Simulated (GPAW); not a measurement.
# TiAl3 (Pm-3m) in GPAW: further runs, part 2 of 2

GPAW 26.7.0. The steps go on from the part before.

## 3. Relaxation of cell and atoms, PBEsol, target pressure 30 GPa, at which the enthalpy is minimised

File run.py:

```python
from ase import Atoms
from ase.filters import FrechetCellFilter
from ase.io import write
from ase.optimize import BFGS
from ase.units import GPa
from gpaw import GPAW, PW, setup_paths

setup_paths.insert(0, '.')

atoms = Atoms(['Ti', 'Al', 'Al', 'Al'],
              cell=[[3.95567125, 0.0, 0.0],
                    [0.0, 3.95567125, 0.0],
                    [0.0, 0.0, 3.95567125]],
              scaled_positions=[[0.0, 0.0, 0.0],
                                [0.0, 0.5, 0.5],
                                [0.5, 0.0, 0.5],
                                [0.5, 0.5, 0.0]],
              pbc=True)

calc = GPAW(mode=PW(600),
            xc='PBEsol',
            kpts={'size': (7, 7, 7), 'gamma': True},
            occupations={'name': 'fermi-dirac', 'width': 0.05},
            nbands=23,
            convergence={'density': 1e-05, 'forces': 0.0001},
            maxiter=150,
            txt='gpaw.txt')
atoms.calc = calc
opt = BFGS(FrechetCellFilter(atoms, scalar_pressure=30 * GPa), trajectory='relax.traj', logfile='-')
done = opt.run(fmax=0.02, steps=60)
calc.write('gs.gpw')
write('result.traj', atoms)
print('Converged:', done)
print('Cell:', atoms.cell.cellpar().round(4))
print('Volume:', round(atoms.get_volume(), 4))
print(atoms.get_scaled_positions().round(5))
```

Potentials or basis: PAW data sets generated in the run's folder for this functional, pw.

Started as:

```bash
> gpaw-setup -f PBEsol Al Ti
> OMP_NUM_THREADS=1 python run.py
```

gpaw.txt:

```text
__  _  _
 | _ |_)|_||  |
 |__||  | ||/\| - 26.7.0

Input parameters:
  mode=PW(ecut=600.0),
  convergence={'density': 1e-05, 'forces': 0.0001},
  kpts=MonkhorstPack(size=(7, 7, 7), gamma=True),
  maxiter=150,
  nbands=23,
  occupations=Occupations(name='fermi-dirac', width=0.05),
  xc=XC(name='PBEsol')

Diagonalizing LCAO Hamiltonian
Converting LCAO to pw mode
   .---------.
  /|         |
 * |         |
 | |         |
 |Al         |
 | .--Al-----.
 |/    Al   /
 Ti--------*

Atoms  # Å, Bohr magnetons
|   | symbol |        x |        y |        z |    initial magnetic moments |
|---|--------|----------|----------|----------|-----------------------------|
| 0 |     Ti | 0.000000 | 0.000000 | 0.000000 | ( 0.0000,  0.0000,  0.0000) |
| 1 |     Al | 0.000000 | 1.977836 | 1.977836 | ( 0.0000,  0.0000,  0.0000) |
| 2 |     Al | 1.977836 | 0.000000 | 1.977836 | ( 0.0000,  0.0000,  0.0000) |
| 3 |     Al | 1.977836 | 1.977836 | 0.000000 | ( 0.0000,  0.0000,  0.0000) |

Unit cell  # Å
| periodic |        x |        y |        z |  lengths |    angles |
|----------|----------|----------|----------|----------|-----------|
|      yes | 3.955671 | 0.000000 | 0.000000 | 3.955671 | 90.000000 |
|      yes | 0.000000 | 3.955671 | 0.000000 | 3.955671 | 90.000000 |
|      yes | 0.000000 | 0.000000 | 3.955671 | 3.955671 | 90.000000 |
[... 244 lines left out ...]
No gap
No difference between direct/indirect transitions

[... 571 lines left out ...]
| -0.177720 |  0.000000 |  0.000000 |
|  0.000000 | -0.177720 |  0.000000 |
|  0.000000 |  0.000000 | -0.177720 |

Forces  # eV/Ang
|        x |        y |       z |
|----------|----------|---------|
|  0.00000 | -0.00000 | 0.00000 |  # Ti   0
| -0.00000 |  0.00000 | 0.00000 |  # Al   1
|  0.00000 |  0.00000 | 0.00000 |  # Al   2
|  0.00000 |  0.00000 | 0.00000 |  # Al   3

Interpolating wave functions to new cell

        Al
            Al
             Al
       Ti

Atoms  # Å, Bohr magnetons
|   | symbol |         x |         y |         z |    initial magnetic moments |
|---|--------|-----------|-----------|-----------|-----------------------------|
| 0 |     Ti |  0.000000 |  0.000000 |  0.000000 | ( 0.0000,  0.0000,  0.0000) |
| 1 |     Al | -0.000000 |  1.856912 |  1.856912 | ( 0.0000,  0.0000,  0.0000) |
| 2 |     Al |  1.856912 | -0.000000 |  1.856912 | ( 0.0000,  0.0000,  0.0000) |
| 3 |     Al |  1.856912 |  1.856912 | -0.000000 | ( 0.0000,  0.0000,  0.0000) |

Unit cell  # Å
| periodic |         x |         y |         z |  lengths |    angles |
|----------|-----------|-----------|-----------|----------|-----------|
|      yes |  3.713823 | -0.000000 |  0.000000 | 3.713823 | 90.000000 |
|      yes | -0.000000 |  3.713823 | -0.000000 | 3.713823 | 90.000000 |
|      yes | -0.000000 |  0.000000 |  3.713823 | 3.713823 | 90.000000 |

Number of symmetries: 48
Symmetry operations  # r_c * U_cc + t_c -> r_c
|    | kind |            matrix            |
|----|------|------------------------------|
|  0 |  E   |  1, 0, 0,  0, 1, 0,  0, 0, 1 |
|  1 |  σ   |  1, 0, 0,  0, 1, 0,  0, 0,-1 |
|  2 |  σ   |  1, 0, 0,  0, 0, 1,  0, 1, 0 |
|  3 |  C4  |  1, 0, 0,  0, 0, 1,  0,-1, 0 |
|  4 |  C4  |  1, 0, 0,  0, 0,-1,  0, 1, 0 |
|  5 |  σ   |  1, 0, 0,  0, 0,-1,  0,-1, 0 |
|  6 |  σ   |  1, 0, 0,  0,-1, 0,  0, 0, 1 |
|  7 |  C2  |  1, 0, 0,  0,-1, 0,  0, 0,-1 |
|  8 |  σ   |  0, 1, 0,  1, 0, 0,  0, 0, 1 |
[... 232 lines left out ...]
Stress tensor  # eV/Ang^3
|         x |         y |         z |
|-----------|-----------|-----------|
| -0.188332 | -0.000000 |  0.000000 |
| -0.000000 | -0.188332 |  0.000000 |
|  0.000000 |  0.000000 | -0.188332 |

Forces  # eV/Ang
|        x |        y |       z |
|----------|----------|---------|
| -0.00000 | -0.00000 | 0.00000 |  # Ti   0
|  0.00000 | -0.00000 | 0.00000 |  # Al   1
| -0.00000 | -0.00000 | 0.00000 |  # Al   2
| -0.00000 |  0.00000 | 0.00000 |  # Al   3

# Writing to gs.gpw (mode='')
```

stdout:

```text
Step          Energy          fmax
BFGS:    0       -9.352554        2.941385
BFGS:    1       -9.692737        2.501891
BFGS:    2      -10.489834        0.122924
BFGS:    3      -10.490716        0.013912
Converged: True
Cell: [ 3.7138  3.7138  3.7138 90.     90.     90.    ]
Volume: 51.2228
[[0.  0.  0. ]
 [0.  0.5 0.5]
 [0.5 0.  0.5]
 [0.5 0.5 0. ]]
```

Run time: 56 s. Hardware: 1 thread of Arm Neoverse V2, shared host; peak memory 0.21 GiB.

What came out:

| Quantity | Value |
| --- | --- |
| Free energy | -20.0820 eV |
| Relaxed volume | 12.81 Å³/atom |
| Relaxed cell | a = 3.714 Å, b = 3.714 Å, c = 3.714 Å, α = 90.00°, β = 90.00°, γ = 90.00° |
| Space group after relaxing (to 0.05 Å) | Pm-3m (No. 221) |
| Energy change on relaxing (the enthalpy is what falls) | +214.5 meV/atom |
| Ionic steps | 4 |
| Pressure after relaxing | 30.2 GPa |
| Band gap on the k mesh | none (metal or under the smearing width) |

The path:
```
step  energy change (eV)  largest force (eV/Å)  pressure (GPa)  volume (Å³)
   1              0.0000                0.0000           -0.46        61.90
   2              0.0190                0.0000            3.27        59.98
   3              0.7843                0.0000           28.47        51.62
   4              0.8579                0.0000           30.17        51.22
```

Final structure:
```
Ti Al
1.0
     3.71382    0.00000    0.00000
     0.00000    3.71382    0.00000
     0.00000    0.00000    3.71382
Ti Al
1 3
Direct
  0.00000 0.00000 0.00000
  0.00000 0.50000 0.50000
  0.50000 0.00000 0.50000
  0.50000 0.50000 0.00000
```

Levels at points of the mesh, in eV from the Fermi level:
```csv
k point,band 7,band 8,band 9,band 10,band 11,band 12,band 13,band 14
"(0.00, 0.00, 0.00)",-3.66,-2.36,-2.36,-2.36,0.03,0.03,0.03,0.47
```

Caveat: the real-space grid changes only in steps as the cell moves; the volume moved by over 15 % at a fixed basis, so the end points are rough.
